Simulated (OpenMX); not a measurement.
Si:

```xyz
1
Lattice="-1.6269 1.6269 1.3203 1.6269 -1.6269 1.3203 1.6269 1.6269 -1.3203" Properties=species:S:1:pos:R:3 pbc="T T T"
Si    0.0000    0.0000    0.0000
```

This isn't the form of Si at room conditions, which is diamond.

| Property | Result |
| --- | --- |
| Program | OpenMX 3.8.5 |
| Task | single point |
| Functional | PBE |
| Potentials or basis | OpenMX 2013 PBE set, Si7.0-s2p2d1, grid cutoff 300 Ry |
| k mesh | 13 × 13 × 13 |
| Occupations | fermi-dirac, width 0.05 eV |
| Spin | no spin polarisation |

On this cell: pressure 3.8 GPa; band gap on the k mesh none (metal or under the smearing width).

The same run follows on a disturbed copy (cell strained at random at fixed volume):

```
CELL_PARAMETERS angstrom
-1.61030 1.61911 1.31237
1.61830 -1.62054 1.32399
1.63276 1.64300 -1.31413
ATOMIC_POSITIONS crystal
Si 0.98622 0.98437 0.99946
```

Problem. What does the disturbed cell give?

Solution. The energy (extrapolated to zero smearing) moves by -0.8 meV/atom; pressure 3.9 GPa; band gap on the k mesh none (metal or under the smearing width).

Caveats: the basis of atomic orbitals isn't converged, which shifts pressures, moduli and gaps.

Run times: two timed runs behind this (PBE single point) took 24 s of wall time each, on one thread of Arm Neoverse V2. Launch command: `openmx Si.dat -nt 1 > Si.std`. The hosts were shared, so the times are rough.
